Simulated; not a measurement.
# InTe: one input, then a changed one

The cell is the one relaxed in the Materials Project (mp-2819), not relaxed further here; entries there can be hypothetical.

First run: DFT, PBEsol, all-electron LAPW, scalar-relativistic.

Command: `dft run input.yaml --threads 1 --pin off --max-ram 2048MiB --backend cpu --events-out ev --progress --plain --runs-dir out` The run took 26 s on 1 thread of Arm Neoverse V2, on a shared host.

```yaml
crystal:
  lattice:
    - [3.882356, 0.0, 0.0]
    - [0.0, 3.882356, 0.0]
    - [0.0, 0.0, 3.882356]
  atoms:
    - { symbol: In, position: [0.0, 0.0, 0.0] }
    - { symbol: Te, position: [0.5, 0.5, 0.5] }
kpoints:
  mp_grid: { grid: [11, 11, 11] }
  band_path:
    path:
      - [0.0, 0.0, 0.0]
      - [0.0, 0.5, 0.0]
      - [0.5, 0.5, 0.0]
      - [0.0, 0.0, 0.0]
      - [0.5, 0.5, 0.5]
      - [0.0, 0.5, 0.0]
      - [0.5, 0.5, 0.5]
      - [0.5, 0.5, 0.0]
    npoints: 14
scf:
  occupations: { method: fermi_dirac, width: 0.05 }
hamiltonian:
  xc: pbesol
  pseudopotentials: { kind: all_electron, lapw: { basis_error: 0.0005 } }
output:
  forces: true
  stress: true
  eigenvalues: true
  fatbands: true
  populations: true
  dos: { projected: true, de: 0.2, e_range: [-14, 8] }
```

Result: converged; pressure -2.68 GPa; 9 SCF iterations.

Spin–orbit coupling is left out, though it moves levels of the heavy atoms by tenths of an eV or more.

The input is then changed:

```diff
@@ -23,5 +23,5 @@
   occupations: { method: fermi_dirac, width: 0.05 }
 hamiltonian:
-  xc: pbesol
+  xc: pbe
   pseudopotentials: { kind: all_electron, lapw: { basis_error: 0.0005 } }
 output:
@@ -29,6 +29,7 @@
   stress: true
   eigenvalues: true
-  fatbands: true
   populations: true
-  dos: { projected: true, de: 0.2, e_range: [-14, 8] }
+basis:
+  xc_grid: 3
+accuracy: medium
```

Q: What does the second run give?

A: It converged; pressure 0.05 GPa; 9 SCF iterations.

The results part of its log:

```
SCF 1 converged in 9 iterations: F = -344930.511466 eV  dr2 = 6.18e-8
NSCF: frozen V_eff on 99 k-points
SCF converged after 9 iterations
Free energy (F): -344930.511466 eV
Harris-Foulkes:  -344930.511466 eV  (|F-HF|=1.81e-8)
Internal energy: -344930.499209 eV  (E = F + TS)
E sigma→0 (E₀):  -344930.505337 eV
Entropy (-TS):   -0.012257 eV (-6.128 meV/atom)
Fermi energy:    12.125664 eV
--- Per-component energies (eV) ---
  E_band       = -1650.533669
  E_kinetic    = 363242.113790
  E_xc         = -9143.636904
  E_electrostatic = -699028.976094  (all electrons and nuclei)
  E_smearing   = -0.012257  (= −TS)
  E_closure    = 0.000000  (closes the sum)
  E_atoms      = -344924.661949  (free atoms, spherical and without spin; not in F)
  Σ components = -344930.511466   (vs F -344930.511466, Δ=0.00e0)
  Basis errors (estimates in eV, not in F): energy 1.4e-4 per atom: plane waves 1.3e-4 (6.5e-5 summed), levels above the bands 5.5e-60, relativity 3.2e-9, radial functions 1.6e-5, core shells 1.9e-10; eigenvalues (radial functions only) 5.6e-6; not estimated: angular momenta, meshes, grids; target (lapw.basis_error) 5.0e-4; muffin-tin radii In 1.709 Å, Te 1.653 Å
--- Forces (eV/Å), atoms counted from 1 ---
  atom   1  In    -0.00000000     0.00000000     0.00000000
  atom   2  Te     0.00000000    -0.00000000     0.00000000
  max |Σ_I F_I| component: 3.94e-31 eV/Å
--- Stress (GPa, compression-positive) ---
        0.051846       0.000000       0.000000
        0.000000       0.051846       0.000000
        0.000000       0.000000       0.051846
  P = ⅓ Tr σ = 0.0518 GPa (0.518 kbar)
--- Band table (eV; the first three rows and the last of 56) ---
  k-point 0: bands = ["-147.0668", "-103.1283", "-97.1043", "-97.1043", "-97.1043", "-61.6115", "-61.6115", "-61.6115", "-24.4323", "-24.4323", "-24.4275", "-24.4275", "-24.4275", "-2.2370", "-2.2370", "-2.1454", "-2.1454", "-2.1454", "0.1347", "8.9390", "10.8914", "10.8914", "10.8914", "16.3790", "16.3790", "19.3393", "19.3393"]
  k-point 1: bands = ["-147.0668", "-103.1283", "-97.1043", "-97.1043", "-97.1043", "-61.6115", "-61.6115", "-61.6115", "-24.4323", "-24.4318", "-24.4276", "-24.4276", "-24.4275", "-2.2366", "-2.2307", "-2.1482", "-2.1482", "-2.1452", "0.1927", "8.5405", "10.9631", "10.9631", "11.0702", "16.4433", "16.7614", "18.9549", "19.0432"]
  k-point 2: bands = ["-147.0668", "-103.1283", "-97.1043", "-97.1043", "-97.1043", "-61.6116", "-61.6115", "-61.6115", "-24.4323", "-24.4306", "-24.4279", "-24.4279", "-24.4275", "-2.2354", "-2.2137", "-2.1557", "-2.1557", "-2.1447", "0.3594", "7.6860", "11.1700", "11.1700", "11.4361", "16.6347", "17.1237", "18.2979", "18.2979"]
  k-point 55: bands = ["-147.0668", "-103.1283", "-97.1043", "-97.1043", "-97.1043", "-61.6118", "-61.6118", "-61.6118", "-24.4302", "-24.4301", "-24.4301", "-24.4237", "-24.4237", "-2.2236", "-2.2208", "-2.2208", "-2.1049", "-2.1049", "2.3463", "9.2140", "9.5194", "9.5194", "9.8037", "12.2632", "12.2632", "12.7147", "26.1385"]
--- Löwdin populations: 2 sites ---
  site symbol       q [e]
     0     In     49.0419
     1     Te     51.8986
  spilling = 0.000589 (of n_electrons = 101.000000)
```
